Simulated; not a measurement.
A relaxation computed with an electronic-structure code, from input to last step.

```yaml
crystal:
  lattice:
    - [4.5183277943, 0.0, 0.0]
    - [-2.2591638972, 3.9129866525, 0.0]
    - [0.0, 0.0, 7.6084282731]
  atoms:
    - { symbol: Ba, position: [0.0, 0.0, 0.0] }
    - { symbol: Mg, position: [0.3333333333, 0.6666666667, 0.6256302357] }
    - { symbol: Mg, position: [0.6666666667, 0.3333333333, 0.3743697643] }
    - { symbol: Sb, position: [0.3333333333, 0.6666666667, 0.2618094233] }
    - { symbol: Sb, position: [0.6666666667, 0.3333333333, 0.7381905767] }
basis:
  ecutwfc: 420
kpoints:
  mp_grid: { grid: [6, 6, 4] }
hamiltonian:
  xc: lda
scf:
  occupations: { method: gaussian, width: 0.02 }
output:
  forces: true
  stress: true
  eigenvalues: true
relax:
  adjacent_minimum: "off"
  f_tol: 0.01
  max_steps: 30
  cell: { stress_tol: 0.1, fix: [volume] }
```

```bash
dft run input.yaml --threads 1 --pin off --max-ram 2560MiB --backend cpu --events-out ev --progress --plain --runs-dir out
```

Theory: DFT LDA, scalar-relativistic, plane waves, PAW.

The volume is held at 0.88 times that of the relaxed cell.

Of 4 frames 3 are shown, positions in Å and forces in eV/Å; the SCF threshold varies from step to step. Steps run on the plane waves of an earlier cell, with a Pulay correction in the pressure. The basis is chosen afresh for the last frame, the zero of the energies, and at times for earlier ones too; energy and pressure can step there, also at an unchanged geometry. Where two frames share a geometry here, they differ by under 2 meV/atom and 0.3 GPa. The mark taken_back stands on steps that the optimiser undid.

```xyz
5
Lattice="4.5183 0.0000 0.0000 -2.2592 3.9130 0.0000 0.0000 0.0000 7.6084" Properties=species:S:1:pos:R:3:forces:R:3 pbc="T T T" step=1 free_energy_over_end_meV_per_atom=0.10 pressure_GPa=7.18
Ba    0.0000    0.0000    0.0000    0.0000    0.0000    0.0000
Mg    0.0000    2.6087    4.7601    0.0000    0.0000    0.0070
Mg    2.2592    1.3043    2.8484    0.0000    0.0000   -0.0070
Sb    0.0000    2.6087    1.9920    0.0000    0.0000   -0.0627
Sb    2.2592    1.3043    5.6165    0.0000    0.0000    0.0627
5
Lattice="4.5211 0.0000 0.0000 -2.2605 3.9154 0.0000 0.0000 0.0000 7.5992" Properties=species:S:1:pos:R:3:forces:R:3 pbc="T T T" step=2 free_energy_over_end_meV_per_atom=0.14 pressure_GPa=7.10 taken_back
Ba    0.0000    0.0000    0.0000    0.0000    0.0000    0.0000
Mg    0.0000    2.6102    4.7549    0.0000    0.0000   -0.0147
Mg    2.2605    1.3051    2.8443    0.0000    0.0000    0.0147
Sb    0.0000    2.6102    1.9727    0.0000    0.0000    0.0796
Sb    2.2605    1.3051    5.6265    0.0000    0.0000   -0.0796
5
Lattice="4.5213 0.0000 0.0000 -2.2607 3.9156 0.0000 0.0000 0.0000 7.5983" Properties=species:S:1:pos:R:3:forces:R:3 pbc="T T T" step=4 free_energy_over_end_meV_per_atom=0.00 pressure_GPa=7.14
Ba    0.0000    0.0000    0.0000    0.0000    0.0000    0.0000
Mg    0.0000    2.6104    4.7550    0.0000    0.0000   -0.0027
Mg    2.2607    1.3052    2.8432    0.0000    0.0000    0.0027
Sb    0.0000    2.6104    1.9812    0.0000    0.0000    0.0012
Sb    2.2607    1.3052    5.6170    0.0000    0.0000   -0.0012
```

It took 26 s on 1 thread of Arm Neoverse V2, with other jobs on the host, peak memory 0.43 GiB.